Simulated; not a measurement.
Crystal: MgSe.

```
CELL_PARAMETERS angstrom
0.00000 2.96893 2.96893
2.96893 0.00000 2.96893
2.96893 2.96893 0.00000
ATOMIC_POSITIONS crystal
Se 0.75000 0.75000 0.75000
Mg 0.00000 0.00000 0.00000
```

The cell comes from a database or a generator and needn't be the stable form of this composition.

Base run:

```yaml
Program: an electronic-structure code
Functional: PBE
Potentials_or_basis: all-electron PAW datasets made for the crystal
Cutoff: 160 eV (chosen from the basis error)
k_mesh: 6 × 6 × 6
Occupations: fermi-dirac, width 0.05 eV
Spin: no spin polarisation
```

Its results: band gap on the k mesh 2.66 eV, direct; pressure 1.4 GPa.

**Question.** The run is repeated on the same cell with these changes: functional from PBE to HSE06; cutoff from 160 eV (chosen from the basis error) to 250 eV (chosen from the basis error). What comes out?

**Answer.** Band gap on the k mesh 3.64 eV, direct; pressure 0.4 GPa.

HSE06 gives the wider gap, since exact exchange removes part of the self-interaction.

The runs don't all hold the same shells in valence.

Wall times with 2 atoms in the input: PBE single point, 4.3 s; HSE06 single point, 2.6 min. They ran on one thread of AMD EPYC 7R43 (Zen 3). This isn't a like-for-like benchmark. The hosts were shared, so the times are rough. The program was a development build.
